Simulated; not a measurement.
# LaTe (Pm-3m): compression over a wide range

An exercise on one series of results from a longer session: the logs are not shown, and one member is left open.

Method: DFT PBE, scalar-relativistic, plane waves, PAW.

## The structure to begin with

The structure is cubic, space group Pm-3m (No. 221). The conventional cell has a = 3.941 Å, b = 3.941 Å, c = 3.941 Å, α = 90.00°, β = 90.00°, γ = 90.00°. Around La (site symmetry m-3m) lie 8 Te at 3.41 Å. Te (site symmetry m-3m) has 8 La at 3.41 Å as nearest neighbours.

Structure file:

```
La Te
1.0
     3.94133    0.00000    0.00000
     0.00000    3.94133    0.00000
     0.00000    0.00000    3.94133
La Te
1 1
Direct
  0.00000 0.00000 0.00000
  0.50000 0.50000 0.50000
```

This cell comes from an earlier session at PBE: 30.613 Å³/atom at 0.03 GPa, on a 12×12×12 mesh.

Set-up of the first run:

Contents of input.yaml:

```yaml
crystal:
  lattice:
    - [3.8880653522, 0.0, 0.0]
    - [0.0, 3.8880653522, 0.0]
    - [0.0, 0.0, 3.8880653522]
  atoms:
    - { symbol: La, position: [0.0, 0.0, 0.0], spin: 0.28 }
    - { symbol: Te, position: [0.5, 0.5, 0.5] }
basis:
  ecutwfc: 420
  ecutrho_ratio: 4
kpoints:
  mp_grid: { grid: [12, 12, 12] }
hamiltonian:
  xc: pbe
scf:
  occupations: { method: gaussian, width: 0.05 }
output:
  forces: true
  stress: true
  eigenvalues: true
  populations: true
magnetization:
  spin_polarized: true
```

Run with:

```sh
$ dft run input.yaml --threads 2 --pin off --max-ram 5120MiB --backend cpu --events-out ev --progress --plain --runs-dir out
```

Steps of the session up to this table: Volume × 0.96; Volume × 1.04; Volume × 0.92; Volume × 0.88; Volume × 0.84; Volume × 0.8.

One table of the session follows, with a row left open; its other results are not shown here.

It belongs to the step «The curve». 

```
volume (Å³/atom)  energy above the lowest (meV/atom)  pressure (GPa)  largest moment (μB)
          24.490                               320.2            20.4                 0.00
          25.715                               188.5            14.3                 0.00
          26.939                                98.5             9.4                 0.00
          28.164                                40.6             5.7                 0.20
          29.388                                   ?               ?                    ?
          30.613                                 0.0             0.0                 0.25
          31.837                                 7.9            -2.0                 0.27
```

**Question.** Estimate the row for volume (Å³/atom) = 29.388.

Worked estimate for «energy above the lowest (meV/atom)». A straight line through the neighbours (28.164, 40.6) and (30.613, 0.0) gives 40.6 + (0.0 − 40.6) × (29.388 − 28.164) / (30.613 − 28.164) = 20.3; a parabola fitted to 4 rows on both sides gives 9.3.

The run gave: energy above the lowest (meV/atom): 9.5; pressure (GPa): 2.6; largest moment (μB): 0.23. In «energy above the lowest (meV/atom)» the line misses by +10.8 and the parabola by -0.2.

Caveats from the session: Other structures may be lower in enthalpy at these pressures. Warnings in the runs' records: seeded moment not kept, given moment on shells, stability check not made.

Time and hardware: 7 of the runs behind this (PBE single point; inputs of 2 atoms) needed 14 to 80 s of wall time each (median 23 s), on 2 threads of Arm Neoverse N1. The hosts were shared, and the program was a development build.
